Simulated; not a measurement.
# Li2S with a defect (I on an S site): a single-point run

Aim: the field gradients at the nuclei of Li2S with a defect (I on an S site), from a sound single-point run.

The COD entry's cell or inner coordinates are ideal or old and differ from later refinements, so a difference from it is no clean test against experiment.

Method: DFT, PBE, plane-wave PAW, default files, scalar-relativistic.

## (1) The starting structure

Symmetry: Fm-3m, No. 225, cubic system. The conventional cell has a = 7.965 Å, b = 7.965 Å, c = 7.965 Å, α = 90.00°, β = 90.00°, γ = 90.00°. Li (site symmetry 3m) is surrounded by 1 I at 1.72 Å and 3 S at 1.72 Å. Li (site symmetry 3m) is surrounded by 4 S at 1.72 Å. I (site symmetry m-3m) has 8 Li at 1.72 Å as nearest neighbours. S (site symmetry mmm) is surrounded by 8 Li at 1.72 Å. S (site symmetry m-3m) is surrounded by 8 Li at 1.72 Å.

The input asks for a charge of +1 e on the cell.

Coordinates:

```cif
data_structure
_symmetry_space_group_name_H-M 'Fm-3m'
_symmetry_Int_Tables_number 225
_cell_length_a 7.9646
_cell_length_b 7.9646
_cell_length_c 7.9646
_cell_angle_alpha 90.000
_cell_angle_beta 90.000
_cell_angle_gamma 90.000
_cell_volume 505.23
loop_
_atom_site_label
_atom_site_type_symbol
_atom_site_symmetry_multiplicity
_atom_site_Wyckoff_symbol
_atom_site_fract_x
_atom_site_fract_y
_atom_site_fract_z
_atom_site_occupancy
Li1 Li 32 f 0.12500 0.62500 0.62500 1
Li2 Li 32 f 0.62500 0.87500 0.87500 1
I1 I 4 a 0.00000 0.00000 0.00000 1
S1 S 24 d 0.25000 0.25000 0.00000 1
S2 S 4 b 0.50000 0.00000 0.00000 1
```

## (2) Running it

Contents of input.yaml:

```yaml
crystal:
  lattice:
    - [0.0, 3.9823, 3.9823]
    - [3.9823, 0.0, 3.9823]
    - [3.9823, 3.9823, 0.0]
  atoms:
    - { symbol: Li, position: [0.125, 0.125, 0.125] }
    - { symbol: Li, position: [0.125, 0.125, 0.625] }
    - { symbol: Li, position: [0.125, 0.625, 0.125] }
    - { symbol: Li, position: [0.125, 0.625, 0.625] }
    - { symbol: Li, position: [0.625, 0.125, 0.125] }
    - { symbol: Li, position: [0.625, 0.125, 0.625] }
    - { symbol: Li, position: [0.625, 0.625, 0.125] }
    - { symbol: Li, position: [0.625, 0.625, 0.625] }
    - { symbol: Li, position: [0.375, 0.375, 0.375] }
    - { symbol: Li, position: [0.375, 0.375, 0.875] }
    - { symbol: Li, position: [0.375, 0.875, 0.375] }
    - { symbol: Li, position: [0.375, 0.875, 0.875] }
    - { symbol: Li, position: [0.875, 0.375, 0.375] }
    - { symbol: Li, position: [0.875, 0.375, 0.875] }
    - { symbol: Li, position: [0.875, 0.875, 0.375] }
    - { symbol: Li, position: [0.875, 0.875, 0.875] }
    - { symbol: I, position: [0.0, 0.0, 0.0] }
    - { symbol: S, position: [0.0, 0.0, 0.5] }
    - { symbol: S, position: [0.0, 0.5, 0.0] }
    - { symbol: S, position: [0.0, 0.5, 0.5] }
    - { symbol: S, position: [0.5, 0.0, 0.0] }
    - { symbol: S, position: [0.5, 0.0, 0.5] }
    - { symbol: S, position: [0.5, 0.5, 0.0] }
    - { symbol: S, position: [0.5, 0.5, 0.5] }
total_charge: 1
kpoints:
  mp_grid: { grid: [3, 3, 3] }
scf:
  occupations: { method: fermi_dirac, width: 0.01 }
  max_iter: 60
hamiltonian:
  xc: pbe
  pseudopotentials: { kind: paw }
output:
  forces: true
  stress: true
  populations: true
  efg:
    quadrupole_moments_barn: { Li: -0.0401, I: -0.68822, S: -0.0694 }
    contact_densities: true
```

Command:

```sh
dft run input.yaml --threads 1 --pin off --max-ram 2560MiB --backend cpu --events-out ev --progress --plain --runs-dir out
```

**Question.** How will this run end, and is anything wrong with its input?

The program finished normally, with warnings (gradients without spin orbit). It gives a pressure of 398 GPa and a largest force of 6.6 eV/Å, which is large; a structure far from rest gives such values too, whatever the setting.

The structure was scaled down until the atoms press into each other. The shortest distance in the input is 1.72 Å, between atoms 1 (Li) and 19 (S).

Fix: use the intended lattice or bond lengths.

Timing: of two timed runs behind this (inputs of 24 atoms), the shorter took 7.9 s of wall time and the longer 17 s, on one thread of Arm Neoverse V1. The hosts were shared with other jobs. The program was a development build.
